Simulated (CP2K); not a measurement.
TiPd2 under changes of volume

One of the cells (15.687 Å³/atom); the others are scaled copies at fixed shape and fractional positions:

```xyz
3
Lattice="4.9617 0.0000 0.0000 2.8003 4.0960 0.0000 -3.8810 -2.0480 2.3156" Properties=species:S:1:pos:R:3 pbc="T T T"
Pd    2.6634    1.4055    0.0000
Pd    5.0986    2.6905    0.0000
Ti    0.0000    0.0000    0.0000
```

The cell comes from a database or a generator and needn't be the stable form of this composition.

```yaml
Program: CP2K 2026.2
Functional: PBEsol
Potentials_or_basis: POTENTIAL_UZH Pd GTH-PBE-q18, Ti GTH-PBE-q12; TZVP-MOLOPT-PBE-GTH basis
Density_cutoff: 6803 eV
k_mesh: 11 × 11 × 11
Occupations: fermi-dirac, width 0.05 eV
Spin: no spin polarisation
```

```csv
volume (Å³/atom),energy over the lowest point (meV/atom),pressure (GPa),largest force (eV/Å)
14.746,?,?,?
15.059,0.00,-0.5,0.041
15.373,4.73,-4.2,0.018
15.687,16.15,-7.4,0.074
16.001,33.48,-10.2,0.126
16.314,56.04,-12.7,0.175
16.628,83.21,-14.9,0.221
```

Question: What does the run at 14.746 Å³/atom give?

Answer: Energy over the lowest point 2.83 meV/atom; pressure 3.6 GPa; largest force 0.103 eV/Å.

Worked out: A Birch-Murnaghan fit of order 3 (a polynomial in V^(-2/3)) to the other rows has its minimum at 15.01 Å³/atom, just outside them, with B0 = V·E''(V) = 188 GPa and B' = 4.9 at fixed shape and positions, which overstates the stiffness. It gives 2.86 meV/atom at 14.746 Å³/atom, against the run's 2.83, and -dE/dV = 3.6 GPa, against 3.6.

Energies are extrapolated to zero smearing.

Caveats: the potentials were made for another functional, which shifts forces and pressure; the basis of atomic orbitals isn't converged, which shifts pressures, moduli and gaps.

Timing: 7 timed runs behind this (PBEsol single point; inputs of 3 atoms) needed 3.9 to 5.3 min of wall time each (median 4 min), on one thread of Arm Neoverse V2. Launch command: `OMP_NUM_THREADS=1 cp2k.psmp -i tipd2_eos.inp -o tipd2_eos.out`. The hosts were shared with other jobs.
